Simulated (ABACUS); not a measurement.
LaP:

```xyz
2
Lattice="0.0000 3.0125 3.0125 3.0125 0.0000 3.0125 3.0125 3.0125 0.0000" Properties=species:S:1:pos:R:3 pbc="T T T"
La    0.0000    0.0000    0.0000
P     3.0125    3.0125    3.0125
```

```yaml
Program: ABACUS 3.10.1
Task: single point
Functional: PBEsol
Potentials_or_basis: PseudoDojo NC SR 0.4.1 PBEsol standard
Cutoff: 1510 eV
Density_cutoff: 6041 eV
Basis: plane waves
k_mesh: 8 × 8 × 8
Occupations: fermi-dirac, width 0.05 eV
Spin: no spin polarisation
```

On this cell: pressure -1.8 GPa; largest force zero by symmetry; band gap on the k mesh none (metal or under the smearing width).

The same run follows on a disturbed copy (atoms moved at random, drawn with an rms of 0.05 Å):

```xyz
2
Lattice="0.0000 3.0125 3.0125 3.0125 0.0000 3.0125 3.0125 3.0125 0.0000" Properties=species:S:1:pos:R:3 pbc="T T T"
La   -0.0268    0.0263    0.0151
P     3.0253    2.9864    2.9731
```

Q: What changes?

A: The energy (extrapolated to zero smearing) moves by +3.8 meV/atom; pressure -1.7 GPa; largest force 0.196 eV/Å; band gap on the k mesh none (metal or under the smearing width).

Forces on the atoms (eV/Å):
```
La   0.090 -0.121 -0.126
P   -0.090  0.121  0.126
```

Stress tensor (GPa, compression positive):
```
-1.78  0.06  0.06
 0.06 -1.67 -0.07
 0.06 -0.07 -1.65
```

Of two timed runs behind this (PBEsol single point; inputs of 2 atoms), the shorter took 15 s of wall time and the longer 2.7 min, on 4 MPI ranks of Intel Xeon 6975P-C (Granite Rapids). Launch command: `OMP_NUM_THREADS=1 mpirun -np 4 abacus > log`. The hosts were shared, so the times are rough.
